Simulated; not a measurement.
The cell is a database entry far from equilibrium at this level of theory, probably a faulty or high-pressure entry; it serves as a test geometry alone. It is an old determination, and later ones may differ. The listed cell was then made from it by scaling, straining or moving an atom.

TiB: DFT, PBE, all-electron PAW with datasets made for the crystal, scalar-relativistic. What sets it apart from a plain run of this crystal: x and y strained by -2 %, z held.

Command: `dft run input.yaml --threads 1 --pin off --max-ram 2048MiB --backend cpu --events-out ev --progress --plain --runs-dir out` The run took 23 s on 1 thread of Arm Neoverse V2 (shared host), peak memory 0.61 GiB.

```yaml
crystal:
  lattice:
    - [0.0, 2.05898, 2.101]
    - [2.05898, 0.0, 2.101]
    - [2.05898, 2.05898, 0.0]
  atoms:
    - { symbol: Ti, position: [0.75, 0.75, 0.75] }
    - { symbol: B, position: [0.0, 0.0, 0.0] }
kpoints:
  mp_grid: { grid: [13, 13, 13] }
scf:
  occupations: { method: fermi_dirac, width: 0.05 }
hamiltonian:
  xc: pbe
  pseudopotentials: { kind: all_electron, datasets: crystal }
output:
  forces: true
  stress: true
  eigenvalues: true
  efg: { contact_densities: true }
```

Output (standing set-up lines are left out):

```
hamiltonian.pseudopotentials.datasets: crystal makes datasets for this crystal and solves the spheres of its atoms anew in each pass: cutoff 440.0 eV, the density's 1760.0 eV; for an error of 0.50 meV an atom under PBE, 1.0 meV for the cell; an energy difference from a run of another recipe may be off by several times the error for the cell, under r2SCAN by more, where some 0.1 meV an atom stays at smaller errors; B in spheres of 0.736 Å, 3 of its electrons in bands, 2 on its site; Ti in spheres of 1.053 Å, 12 of its electrons in bands; only band paths and densities of states list, in semicore columns, the levels of the semicore shells that are solved separately: 1s of B
Crystal: 2 atoms, lattice volume = 17.814 Å³
Basis set: ecut = 440 eV, 347 PW (Γ), exchange–correlation on 48×48×40 points (8 copies of the dense FFT grid, shifted against one another)
Symmetry: 8 space group operations
Space group: I-4m2 (ITA 119), of the structure as read, at distance tolerance 2.6e-5 Å
k-points: 196 of 2197 (time reversal used)
PAW one-centre angular grid: Ti, 590 points (default); XC on its mesh's 1863 points in the sphere
PAW one-centre angular grid: B, 110 points (default); XC on its mesh's 1875 points in the sphere
iter 1 solved again at ethr=3.26e-2 eV; its pass at ethr=1.00e-1 eV (dr2=4.89e0 eV) is discarded
SCF iter   1: F=—  HF=-23905.804210 eV  |F-HF|=—  |Δ(HF+E_count)|=         —  Δρ=1.59e-1  dr2=4.98e0  ethr=3.26e-2  ⟨swp⟩=2.0  Hψ=12439  notcnv=0
preconditioner: auto → none  [metal: Δε(μ)=0.008 eV  Ē_g=21.378 eV  σ=0.050 eV  W_gap=0.04  n_scr=8 (ndim 8)  ℏωp=31.7 eV  f_vac=0.000  D(μ)=1.03/eV (n_scr^D=14)  sad-step TF]
SCF iter   2: F=—  HF=-23904.599846 eV  |F-HF|=—  |Δ(HF+E_count)|=    1.20e0  Δρ=6.39e-2  dr2=7.66e-1  ethr=3.26e-2  ⟨swp⟩=2.6  Hψ=4853  notcnv=0
iter 3 solved again at ethr=4.51e-5 eV; its pass at ethr=5.11e-3 eV (dr2=6.77e-3 eV) is discarded
SCF iter   3: F=—  HF=-23904.421084 eV  |F-HF|=—  |Δ(HF+E_count)|=   1.79e-1  Δρ=9.33e-3  dr2=6.46e-3  ethr=4.51e-5  ⟨swp⟩=3.1  Hψ=12588  notcnv=0  defer=42
SCF iter   4: F=—  HF=-23904.430353 eV  |F-HF|=—  |Δ(HF+E_count)|=   9.27e-3  Δρ=9.35e-3  dr2=1.26e-2  ethr=4.30e-5  ⟨swp⟩=4.1  Hψ=7436  notcnv=0  defer=4
SCF iter   5: F=—  HF=-23904.429693 eV  |F-HF|=—  |Δ(HF+E_count)|=   6.60e-4  Δρ=2.88e-3  dr2=1.53e-3  ethr=4.30e-5  ⟨swp⟩=4.0  Hψ=6197  notcnv=0
SCF iter   6: F=—  HF=-23904.430387 eV  |F-HF|=—  |Δ(HF+E_count)|=   6.93e-4  Δρ=3.69e-4  dr2=8.50e-6  ethr=1.02e-5  ⟨swp⟩=3.1  Hψ=4527  notcnv=0  defer=3
SCF iter   7: F=—  HF=-23904.430393 eV  |F-HF|=—  |Δ(HF+E_count)|=   6.94e-6  Δρ=1.31e-4  dr2=1.21e-6  ethr=5.67e-8  ⟨swp⟩=3.9  Hψ=6755  notcnv=0  defer=1
SCF iter   8: F=-23904.430394 eV  HF=-23904.430394 eV  |F-HF|=3.60e-8  |Δ(HF+E_count)|=   7.28e-7  Δρ=2.40e-5  dr2=2.47e-8  ethr=8.05e-9  ⟨swp⟩=3.0  Hψ=4114  notcnv=0  defer=1
SCF 1 converged in 8 iterations: F = -23904.430393 eV  dr2 = 2.47e-8
  Residual-converged pass: ⟨swp⟩=4.3  Hψ=6285  notcnv=0  max |occ|·‖R‖ = 5.2e-6 eV (tolerance 5.3e-6 eV)  dr2=2.32e-8  dr2_onsite=4.64e-8  max |Δocc| = 5.2e-9
  greatest PAW one-centre occupation: 0.987 electrons in one spin orbital (limit 2), on the Ti atom at site 0 (counted from 0), in its partial waves of l = 0
SCF converged after 8 iterations
Free energy (F): -23904.430393 eV
Harris-Foulkes:  -23904.430393 eV  (|F-HF|=3.60e-8)
Internal energy: -23904.423220 eV  (E = F + TS)
E sigma→0 (E₀):  -23904.426807 eV
Entropy (-TS):   -0.007173 eV (-3.586 meV/atom)
Past the cutoff: the bands carry plane waves up to 1.75 times it, of which those up to 1.5 times it add -0.000320 eV an atom, each by itself; the spheres take 0.000211 eV an atom off the energy for waves past 1.75 times it
By the cutoff:   a pressure is off by up to 0.009 GPa (1.2 times the spheres' own share and the shells' term, over an atom's volume, and 0.004 GPa: a bound that held against runs at twice the plane waves)
Past the cutoffs: a stress includes 0.0043 GPa for waves and charges beyond them, in addition to the slope of what the spheres take
In the spheres:  the bands' charges fall short by 1.3e-6 e at most (sound up to 1e-3), those of shells solved beside the bands by 3.5e-9 e (sound up to 5e-4)
Fermi energy:    16.530112 eV
--- Per-component energies (eV) ---
  The terms above E_closure are by the made datasets' own strengths, without shells solved beside the bands.
--- Forces (eV/Å), atoms counted from 1 ---
  atom   1  Ti     0.00000000    -0.00000000    -0.00000000
  atom   2  B     -0.00000000     0.00000000    -0.00000000
  max |Σ_I F_I| component: 3.33e-16 eV/Å
--- Stress (GPa, compression-positive) ---
      136.776402       0.000000      -0.000000
        0.000000     136.776402       0.000000
       -0.000000       0.000000     142.069697
  P = ⅓ Tr σ = 138.5408 GPa (1385.408 kbar)
  It holds what live shells' own plane waves past their cutoff add
--- PAW observables at the nuclei: V_zz in 10²¹ V/m², potentials from the cell's mean, atoms counted from 1 ---
  atom   1  Ti V_zz =    -0.391017   η = 0.0000   by run symmetry: allowed
            electrostatic potential = -2536.789524 V   contact ρ = 56840.768152 e/Å³
  atom   2  B  V_zz =    +0.000185   η = 0.0000   by run symmetry: allowed
            electrostatic potential = -335.706310 V   contact ρ = 491.933775 e/Å³
--- Band table (eV; the first three rows and the last of 196) ---
  k-point 0: bands = ["-38.1380", "-14.2627", "-14.2401", "-14.2401", "7.5731", "14.4568", "14.5332", "14.5332", "19.8249", "20.0782"]
  k-point 1: bands = ["-38.1301", "-14.3040", "-14.2612", "-14.2472", "7.7463", "14.4325", "14.5671", "14.6137", "19.7555", "19.9970"]
  k-point 2: bands = ["-38.1080", "-14.4499", "-14.2863", "-14.2667", "8.2396", "14.2704", "14.7544", "14.8240", "19.6291", "19.8334"]
  k-point 195: bands = ["-37.9596", "-15.0588", "-14.5972", "-14.5656", "11.7809", "12.3333", "17.4029", "18.4792", "18.6944", "21.3361"]
```

Spin polarisation is left out, and whether a magnetic state lies lower isn't shown here.
